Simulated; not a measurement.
**Band structure of TiO**

```xyz
2
Lattice="0.0000 2.1465 2.1465 2.1465 0.0000 2.1465 2.1465 2.1465 0.0000" Properties=species:S:1:pos:R:3 pbc="T T T"
Ti    0.0000    0.0000    0.0000
O     2.1465    2.1465    2.1465
```

Atoms are numbered in the order listed.

The geometry is COD entry 1536851, unchecked; take it as a test cell.

Level of theory: DFT, PBE, all-electron LAPW, Dirac equation with spin-orbit coupling.

Numerical set-up: a Γ-centred 16×16×16 k mesh, Fermi–Dirac smearing of 0.05 eV, basis error target 0.25 meV/atom, no spin polarisation.

Points in fractions of the reciprocal vectors of this cell: Γ (0, 0, 0), X (0.5, 0, 0.5), U (0.625, 0.25, 0.625), K (0.375, 0.375, 0.75), L (0.5, 0.5, 0.5), W (0.5, 0.25, 0.75). The path joins them by straight lines in the order Γ–X–U–K–Γ–L–W–X; legs that retrace an earlier one aren't tabulated. Energies are in eV from the Fermi level.

Problem. Is there a gap?

Solution. none: bands cross the Fermi level, a metal.

Problem. List the levels between -5 and 5 eV at the symmetry points.

Solution. 
Γ: -1.02 (×4), -1.00 (×2), 0.27 (×4), 0.69 (×2)
X: -3.46 (×2), 1.31 (×2), 1.74 (×2), 1.91 (×2), 1.93 (×2)
U: -1.56 (×2), 1.29 (×2), 1.52 (×2), 2.01 (×2), 2.61 (×2)
K: -1.56 (×2), 1.29 (×2), 1.52 (×2), 2.01 (×2), 2.61 (×2)
L: 0.82 (×2), 1.09 (×2), 1.10 (×2), 3.70 (×2), 3.71 (×2), 3.99 (×2)
W: -0.30 (×2), -0.28 (×2), 1.67 (×2), 1.92 (×2), 2.86 (×2)

The run behind this (2 atoms in its input) took 9.7 min (wall time) on one thread (processor not recorded). The program was a development build.
